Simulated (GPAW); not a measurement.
# PtSe2 (Sudovikovite) (P-3m1) in GPAW: notebook

The runs below take PtSe2 (Sudovikovite) through single point, relaxation of cell and atoms, with LDA, revPBE+D4, BLYP+D3(BJ), revPBE, r2SCAN+D3(BJ).

Everything below comes from runs of GPAW 26.7.0. Logs are shortened: lines on timing, memory, paths and dates and some standing lists are left out, and cuts for length are marked. The log counts tension as positive stress, the text compression.

### Step 1. The crystal as given

Symmetry: P-3m1, No. 164, trigonal system. The conventional cell has a = 3.724 Å, b = 3.724 Å, c = 5.062 Å, α = 90.00°, β = 90.00°, γ = 120.00°. Pt (site symmetry -3m) has 6 Se at 2.49 Å as nearest neighbours. Se (site symmetry 3m) is surrounded by 3 Pt at 2.49 Å.

### Step 2. Single point, LDA

Contents of run.py:

```python
from ase.dft.bandgap import bandgap
from ase.io import read, write
from ase.units import GPa
from gpaw import GPAW, PW

atoms = read('PtSe2.xyz')

calc = GPAW(mode=PW(400),
            xc='LDA',
            kpts={'size': (7, 7, 4), 'gamma': True},
            occupations={'name': 'fermi-dirac', 'width': 0.05},
            nbands=26,
            maxiter=120,
            txt='gpaw.txt')
atoms.calc = calc
energy = atoms.get_potential_energy()
forces = atoms.get_forces()
stress = atoms.get_stress()
calc.write('gs.gpw')
write('result.traj', atoms)
print(f'Energy: {energy:.6f} eV')
print('Forces (eV/A):')
print(forces.round(4))
print('Stress (GPa):', (stress / GPa).round(3))
print('Fermi level:', round(calc.get_fermi_level(), 4), 'eV')
print(f'Gap: {bandgap(calc)[0]:.4f} eV, direct: {bandgap(calc, direct=True)[0]:.4f} eV')
```

Contents of PtSe2.xyz:

```xyz
3
Lattice="3.7240000000 0.0000000000 0.0000000000 -1.8620000000 3.2250786037 0.0000000000 0.0000000000 0.0000000000 5.0620000000" Properties=species:S:1:pos:R:3 pbc="T T T"
Pt     0.0000000000      0.0000000000      0.0000000000
Se     1.8620000002      1.0750262011      3.7965000000
Se    -0.0000000002      2.1500524026      1.2655000000
```

Potentials or basis: the program's PAW data sets (release 1.2.1) made for this functional, pw.

On the command line:

```bash
> OMP_NUM_THREADS=1 python run.py
```

gpaw.txt:

```text
__  _  _
 | _ |_)|_||  |
 |__||  | ||/\| - 26.7.0

Input parameters:
  mode=PW(ecut=400.0),
  kpts=MonkhorstPack(size=(7, 7, 4), gamma=True),
  maxiter=120,
  nbands=26,
  occupations=Occupations(name='fermi-dirac', width=0.05),
  xc=XC(name='LDA')

Diagonalizing LCAO Hamiltonian
Converting LCAO to pw mode

            Se

        Se

       Pt

Atoms  # Å, Bohr magnetons
|   | symbol |         x |        y |        z |    initial magnetic moments |
|---|--------|-----------|----------|----------|-----------------------------|
| 0 |     Pt |  0.000000 | 0.000000 | 0.000000 | ( 0.0000,  0.0000,  0.0000) |
| 1 |     Se |  1.862000 | 1.075026 | 3.796500 | ( 0.0000,  0.0000,  0.0000) |
| 2 |     Se | -0.000000 | 2.150052 | 1.265500 | ( 0.0000,  0.0000,  0.0000) |

Unit cell  # Å
| periodic |         x |        y |        z |  lengths |     angles |
|----------|-----------|----------|----------|----------|------------|
|      yes |  3.724000 | 0.000000 | 0.000000 | 3.724000 |  90.000000 |
|      yes | -1.862000 | 3.225079 | 0.000000 | 3.724000 |  90.000000 |
|      yes |  0.000000 | 0.000000 | 5.062000 | 5.062000 | 120.000000 |

Number of symmetries: 12
Symmetry operations  # r_c * U_cc + t_c -> r_c
|    | kind |            matrix            |
|----|------|------------------------------|
|  0 |  σ   |  1, 1, 0,  0,-1, 0,  0, 0, 1 |
|  1 |  S6  |  1, 1, 0, -1, 0, 0,  0, 0,-1 |
|  2 |  E   |  1, 0, 0,  0, 1, 0,  0, 0, 1 |
|  3 |  C2  |  1, 0, 0, -1,-1, 0,  0, 0,-1 |
|  4 |  C2  |  0, 1, 0,  1, 0, 0,  0, 0,-1 |
|  5 |  C3  |  0, 1, 0, -1,-1, 0,  0, 0, 1 |
|  6 |  S6  |  0,-1, 0,  1, 1, 0,  0, 0,-1 |
|  7 |  σ   |  0,-1, 0, -1, 0, 0,  0, 0, 1 |
|  8 |  σ   | -1, 0, 0,  1, 1, 0,  0, 0, 1 |
|  9 |  i   | -1, 0, 0,  0,-1, 0,  0, 0,-1 |
| 10 |  C3  | -1,-1, 0,  1, 0, 0,  0, 0, 1 |
| 11 |  C2  | -1,-1, 0,  0, 1, 0,  0, 0,-1 |

BZ-sampling:
  Number of BZ points: 196
  Number of IBZ points: 28

  Monkhorst-Pack size: [7, 7, 4]
  Monkhorst-Pack shift: [0.0, 0.0, 0.125]

K-points  # in reciprocal-cell coordinates
|     |                                coordinates |     weight |
|-----|--------------------------------------------|------------|
|   0 | (  0.00000000,   0.00000000,   0.00000000) | 0.00510204 |
|   1 | (  0.00000000,   0.00000000,   0.25000000) | 0.01020408 |
|   2 | (  0.00000000,   0.00000000,   0.50000000) | 0.00510204 |
|   3 | (  0.14285714,   0.00000000,  -0.25000000) | 0.03061224 |
|   4 | (  0.14285714,   0.00000000,   0.00000000) | 0.03061224 |
|   5 | (  0.14285714,   0.00000000,   0.25000000) | 0.03061224 |
|   6 | (  0.14285714,   0.00000000,   0.50000000) | 0.03061224 |
|   7 | (  0.28571429,  -0.14285714,   0.00000000) | 0.03061224 |
|   8 | (  0.28571429,  -0.14285714,   0.25000000) | 0.06122449 |
|   9 | (  0.28571429,  -0.14285714,   0.50000000) | 0.03061224 |
| ... |                                            |            |
|  27 | (  0.42857143,   0.42857143,   0.50000000) | 0.03061224 |

Plane wave coefficients: 1121
Cutoff: 400.0 eV

Spin-components: 1 (collinear spins)
Bands:           26
Projectors:      16
Spin-degeneracy: 2
Datatype:        complex128

Parallelization:
  kpt:    1
  domain: 1
  band:   1

Density:
  Valence electrons: 28.0
  Components: 1
  Grid points: [18 18 24]
  Charge: 0.0  # |e|

Potential:
  Grid points: [18 18 24]

species:
  Pt:
    name:    Platinum
    Z:       78.0
    valence: 16
    core:    62
    charge:  0.0  # [|e|]
    compensation charges:
      type: gauss
      rc: 0.41  # [Å]
      lmax: 2
    cutoffs:
      filter: 2.26  # [Å]
      core: 2.26  # [Å]
    projectors
    | kind |    occ | energy [eV] | rcut [Å] |
    |------|--------|-------------|----------|
    |   6s |  1.000 |      -5.930 |    1.307 |
    |   5p |  6.000 |     -56.318 |    1.371 |
    |   6p |  0.000 |      -0.962 |    1.371 |
    |   5d |  9.000 |      -6.387 |    1.307 |
    |    s |        |      21.281 |    1.307 |
    |    d |        |      20.825 |    1.307 |

    Using partial waves for Pt as LCAO basis

  Se:
    name:    Selenium
    Z:       34.0
    valence: 6
    core:    28
    charge:  0.0  # [|e|]
    compensation charges:
      type: gauss
      rc: 0.27  # [Å]
      lmax: 2
    cutoffs:
      filter: 1.77  # [Å]
      core: 2.67  # [Å]
    projectors
    | kind |    occ | energy [eV] | rcut [Å] |
    |------|--------|-------------|----------|
    |   4s |  2.000 |     -17.472 |    0.847 |
    |   4p |  4.000 |      -6.656 |    1.005 |
    |    s |        |       9.739 |    0.847 |
    |    p |        |      20.555 |    1.005 |
    |    d |        |       0.000 |    0.847 |

    Using partial waves for Se as LCAO basis

Reference energy: -632131.096150  # eV

eigensolver:
  PPCG
  Converge bands: occupied
  niter=2

density mixing:
  MSR1-Mixer
  Pratt-step length: 0.05
  Maximum mixing coefficient: 0.75
  Old densities: 10
  SVD Regularization: 0.005
  Good broyden scale: 1.0
  Trust region scale: 1.0
  Backstep threshold: 4.0
  History deletion threshold: 6.0
  Fourier metric: weight=20.0, sigma=0.015

occupation numbers:
  Fermi-Dirac:
    width: 0.0500  # eV

poisson solver:
  ecut: 3200.0  # eV

xc functional:
  name: None

convergence criteria:
- Maximum [total energy] change in last 3 cyles: 0.0005 eV / valence electron
- Maximum integral of absolute [dens]ity change: 0.0001 electrons / valence electron
- Maximum integral of absolute [eigenst]ate change: 4e-08 eV^2 / valence electron
maximum number of iterations: 120

SCF iterations
|iter     | |      energy | eigst |  dens |
|---------|-|-------------|-------|-------|
|iter:   1| |  -18.389618 | +0.08 |       |
|iter:   2| |  -18.046703 | -2.10 | -1.13 |
|iter:   3| |  -17.457096 | -1.90 | -1.20 |
|iter:   4| |  -17.408703 | -3.44 | -1.60 |
|iter:   5| |  -17.387725 | -3.63 | -1.88 |
|iter:   6| |  -17.386985 | -4.81 | -2.64 |
|iter:   7| |  -17.386942c| -5.49 | -3.17 |
|iter:   8| |  -17.386945c| -6.84 | -3.93 |
|iter:   9| |  -17.386946c| -8.05c| -4.62c|

Converged in 9 steps
Energy contributions relative to reference atoms: (reference = -632131.096150)

Energy contributions:
  Kinetic:           7.461320
  Coulomb:          -8.559280
  Zero:             -0.655518
  External:          0.000000
  Xc:              -15.630105
  Entropy:          -0.006725
  Spinorbit:         0.000000
  ----------------------------
  Free energy:     -17.390309
  Extrapolated:    -17.386946

dipole moment: (-6.436527, -11.148392, -17.498228)  # |e|*Ang

Fermi level: 7.936
Eigenvalues  # (at kpt = [0.000, 0.000, 0.000])
| band index |      eig [eV] | occ [0-2] |
|------------|---------------|-----------|
|          0 |       -45.838 |     2.000 |
|        ... |               |           |
|          5 |         0.858 |     2.000 |
|          6 |         1.571 |     2.000 |
|          7 |         1.571 |     2.000 |
|          8 |         4.034 |     2.000 |
|          9 |         4.035 |     2.000 |
|         10 |         5.484 |     2.000 |
[... 8 lines left out ...]
|         19 |        15.332 |     0.000 |
|         20 |        19.806 |     0.000 |
|        ... |               |           |
|         25 |        20.585 |     0.000 |

No gap
No difference between direct/indirect transitions

Forces  # eV/Ang
|        x |        y |        z |
|----------|----------|----------|
| -0.00000 |  0.00000 |  0.00000 |  # Pt   0
| -0.00000 |  0.00000 | -0.18390 |  # Se   1
|  0.00000 | -0.00000 |  0.18390 |  # Se   2

Stress tensor  # eV/Ang^3
|         x |         y |        z |
|-----------|-----------|----------|
|  0.007192 | -0.000000 | 0.000000 |
| -0.000000 |  0.007192 | 0.000000 |
|  0.000000 |  0.000000 | 0.013750 |

# Writing to gs.gpw (mode='')
```

Run time: 13 s. Hardware: 1 thread of Arm Neoverse V2, shared host; peak memory 0.15 GiB.

These settings aren't checked as converged: the numbers below hold their error.

Results:

```yaml
Free_energy: -17.3903 eV
Pressure: -1.5 GPa
Largest_force: 0.184 eV/Å
Band_gap_on_the_k_mesh: none (metal or under the smearing width)
```

Caveat: the cutoff is short for stress and forces, so pressures can be off by a GPa or more.

### Step 3. Relaxation of cell and atoms, revPBE+D4

Contents of run.py:

```python
from ase.calculators.mixing import SumCalculator
from ase.filters import FrechetCellFilter
from ase.io import read, write
from ase.optimize import LBFGS
from dftd4.ase import DFTD4
from gpaw import GPAW, PW

atoms = read('PtSe2.xyz')

calc = GPAW(mode=PW(600),
            xc='revPBE',
            kpts={'size': (6, 6, 4), 'gamma': True},
            occupations={'name': 'fermi-dirac', 'width': 0.05},
            nbands=26,
            convergence={'density': 1e-05, 'energy': 1e-05},
            maxiter=150,
            txt='gpaw.txt')
atoms.calc = SumCalculator([calc, DFTD4(method='revpbe')])
opt = LBFGS(FrechetCellFilter(atoms), trajectory='relax.traj', logfile='-')
done = opt.run(fmax=0.02, steps=40)
calc.write('gs.gpw')
write('result.traj', atoms)
print('Converged:', done)
print('Cell:', atoms.cell.cellpar().round(4))
print('Volume:', round(atoms.get_volume(), 4))
print(atoms.get_scaled_positions().round(5))
```

PtSe2.xyz is that of step 2.

Potentials or basis: the program's PAW data sets (release 1.2.1) made for this functional, pw.

On the command line:

```bash
> OMP_NUM_THREADS=1 python run.py
```

It took 3.1 min on 1 thread of AMD EPYC 9R45 (Zen 5), shared host; peak memory 0.42 GiB.

Results (log left out):

* Free energy: -15.9604 eV
* Relaxed volume: 19.38 Å³/atom
* Relaxed cell: a = 3.760 Å, b = 3.760 Å, c = 4.750 Å, α = 90.00°, β = 90.00°, γ = 120.00°
* Space group after relaxing (to 0.05 Å): P-3m1 (No. 164)
* Energy gained by relaxing: 28.8 meV/atom
* Ionic steps: 13
* Pressure after relaxing: 0.0 GPa
* Largest force after relaxing: 0.005 eV/Å
* Band gap on the k mesh: none (metal or under the smearing width)
* Dispersion energy per atom: -0.917 eV

Forces on the atoms (eV/Å):
```
Pt   0.000  0.000  0.000
Se   0.000  0.000 -0.005
Se   0.000  0.000  0.005
```

Step by step:
```csv
step,energy change (eV),largest force (eV/Å),pressure (GPa),volume (Å³)
1,0.0000,0.7283,2.53,60.80
2,-0.0169,0.5463,1.19,61.07
3,-0.0366,0.1459,-1.58,61.55
4,-0.0403,0.0769,-1.91,61.46
5,-0.0567,0.1851,-2.45,60.47
6,-0.0664,0.2669,-1.73,59.42
7,-0.0739,0.1838,-0.18,58.45
8,-0.0766,0.0578,0.66,58.20
9,-0.0786,0.0067,0.94,58.12
10,-0.0828,0.0941,1.10,58.02
11,-0.0856,0.0892,0.70,58.02
12,-0.0864,0.0338,0.20,58.10
13,-0.0865,0.0051,0.02,58.14
```

Final structure:
```cif
data_structure
_symmetry_space_group_name_H-M 'P 1'
_symmetry_Int_Tables_number 1
_cell_length_a 3.7596
_cell_length_b 3.7596
_cell_length_c 4.7499
_cell_angle_alpha 90.000
_cell_angle_beta 90.000
_cell_angle_gamma 120.000
_cell_volume 58.14
loop_
_atom_site_label
_atom_site_type_symbol
_atom_site_fract_x
_atom_site_fract_y
_atom_site_fract_z
_atom_site_occupancy
Pt1 Pt 0.00000 0.00000 0.00000 1
Se1 Se 0.66667 0.33333 0.72927 1
Se2 Se 0.33333 0.66667 0.27073 1
```

Levels at points of the mesh, in eV from the Fermi level:
| k point | band 11 | band 12 | band 13 | band 14 | band 15 | band 16 | band 17 | band 18 |
| --- | --- | --- | --- | --- | --- | --- | --- | --- |
| (0.00, 0.00, 0.00) | -2.48 | -0.98 | -0.98 | 0.86 | 0.95 | 0.95 | 3.36 | 4.31 |
| (0.00, 0.00, 0.50) | -2.92 | -1.80 | -1.80 | -1.68 | 2.38 | 2.38 | 5.12 | 6.62 |
| (0.50, 0.00, 0.00) | -3.61 | -3.31 | -3.25 | -2.90 | 0.48 | 2.59 | 5.23 | 6.28 |
| (0.50, 0.00, 0.50) | -3.34 | -3.06 | -2.51 | -1.06 | 0.49 | 1.53 | 5.01 | 5.16 |
| (0.50, 0.50, 0.00) | -3.61 | -3.31 | -3.25 | -2.90 | 0.48 | 2.59 | 5.23 | 6.28 |
| (0.50, 0.50, 0.50) | -3.34 | -3.06 | -2.51 | -1.06 | 0.49 | 1.53 | 5.01 | 5.16 |

Caveat: the real-space grid changes only in steps as the cell moves; pairwise dispersion overbinds metals, which lowers pressure and volume.

### Step 4. Relaxation of cell and atoms, BLYP+D3(BJ)

Contents of run.py:

```python
from ase.calculators.mixing import SumCalculator
from ase.filters import FrechetCellFilter
from ase.io import read, write
from ase.optimize import LBFGS
from dftd3.ase import DFTD3
from gpaw import GPAW, PW, setup_paths

setup_paths.insert(0, '.')

atoms = read('PtSe2.xyz')

calc = GPAW(mode=PW(600),
            xc='BLYP',
            kpts={'size': (6, 6, 4), 'gamma': True},
            occupations={'name': 'fermi-dirac', 'width': 0.05},
            nbands=26,
            convergence={'density': 1e-05, 'energy': 1e-05},
            eigensolver='davidson',
            maxiter=150,
            txt='gpaw.txt')
atoms.calc = SumCalculator([calc, DFTD3(method='blyp', damping='d3bj')])
opt = LBFGS(FrechetCellFilter(atoms), trajectory='relax.traj', logfile='-')
done = opt.run(fmax=0.02, steps=100)
calc.write('gs.gpw')
write('result.traj', atoms)
print('Converged:', done)
print('Cell:', atoms.cell.cellpar().round(4))
print('Volume:', round(atoms.get_volume(), 4))
print(atoms.get_scaled_positions().round(5))
```

PtSe2.xyz is that of step 3.

Potentials or basis: PAW data sets generated in the run's folder for this functional, pw.

On the command line:

```bash
> gpaw-setup -f BLYP Pt Se
> OMP_NUM_THREADS=1 python run.py
```

Run time: 92 s. Hardware: 1 thread of AMD EPYC 9R45 (Zen 5), shared host; peak memory 0.32 GiB.

The run converged. Its results:

* Free energy: -15.4925 eV
* Relaxed volume: 20.02 Å³/atom
* Relaxed cell: a = 3.784 Å, b = 3.784 Å, c = 4.843 Å, α = 90.00°, β = 90.00°, γ = 120.00°
* Space group after relaxing (to 0.05 Å): P-3m1 (No. 164)
* Energy gained by relaxing: 38.4 meV/atom
* Ionic steps: 13
* Pressure after relaxing: 0.1 GPa
* Largest force after relaxing: 0.012 eV/Å
* Band gap on the k mesh: none (metal or under the smearing width)
* Dispersion energy per atom: -1.101 eV

Forces in eV/Å, atoms in the order of the input:
```
Pt   0.000  0.000  0.000
Se   0.000  0.000 -0.012
Se   0.000  0.000  0.012
```

Step by step:
| step | energy change (eV) | largest force (eV/Å) | pressure (GPa) | volume (Å³) |
| --- | --- | --- | --- | --- |
| 1 | 0.0000 | 1.0701 | 5.55 | 60.80 |
| 2 | -0.0453 | 0.7508 | 3.18 | 61.41 |
| 3 | -0.0846 | 0.1805 | -0.85 | 62.48 |
| 4 | -0.0872 | 0.1075 | -1.24 | 62.49 |
| 5 | -0.0934 | 0.0516 | -1.77 | 62.18 |
| 6 | -0.1013 | 0.1852 | -1.65 | 61.42 |
| 7 | -0.1069 | 0.2056 | -0.76 | 60.52 |
| 8 | -0.1100 | 0.1139 | 0.21 | 60.01 |
| 9 | -0.1111 | 0.0374 | 0.59 | 59.91 |
| 10 | -0.1123 | 0.0162 | 0.73 | 59.89 |
| 11 | -0.1140 | 0.0621 | 0.63 | 59.92 |
| 12 | -0.1149 | 0.0440 | 0.28 | 59.99 |
| 13 | -0.1151 | 0.0119 | 0.05 | 60.05 |

Final structure:
```xyz
3
Lattice="3.7836 0.0000 0.0000 -1.8918 3.2767 0.0000 0.0000 0.0000 4.8433" Properties=species:S:1:pos:R:3 pbc="T T T"
Pt    0.0000    0.0000    0.0000
Se    1.8918    1.0922    3.5386
Se    0.0000    2.1845    1.3046
```

Levels at points of the mesh, in eV from the Fermi level:
| k point | band 10 | band 11 | band 12 | band 13 | band 14 | band 15 | band 16 | band 17 | band 18 | band 19 |
| --- | --- | --- | --- | --- | --- | --- | --- | --- | --- | --- |
| (0.00, 0.00, 0.00) | -3.61 | -2.41 | -0.93 | -0.93 | 0.74 | 0.98 | 0.98 | 3.75 | 4.10 | 7.55 |
| (0.00, 0.00, 0.50) | -3.66 | -2.84 | -1.69 | -1.69 | -1.69 | 2.25 | 2.25 | 5.27 | 6.52 | 6.85 |
| (0.50, 0.50, 0.00) | -3.54 | -3.47 | -3.16 | -3.12 | -2.80 | 0.49 | 2.42 | 5.18 | 6.38 | 7.16 |
| (0.50, 0.50, 0.50) | -3.24 | -3.18 | -2.92 | -2.36 | -1.03 | 0.55 | 1.43 | 4.94 | 5.21 | 7.93 |

Caveat: the real-space grid changes only in steps as the cell moves; pairwise dispersion overbinds metals, which lowers pressure and volume.

(Part 1 of 2 ends here.)
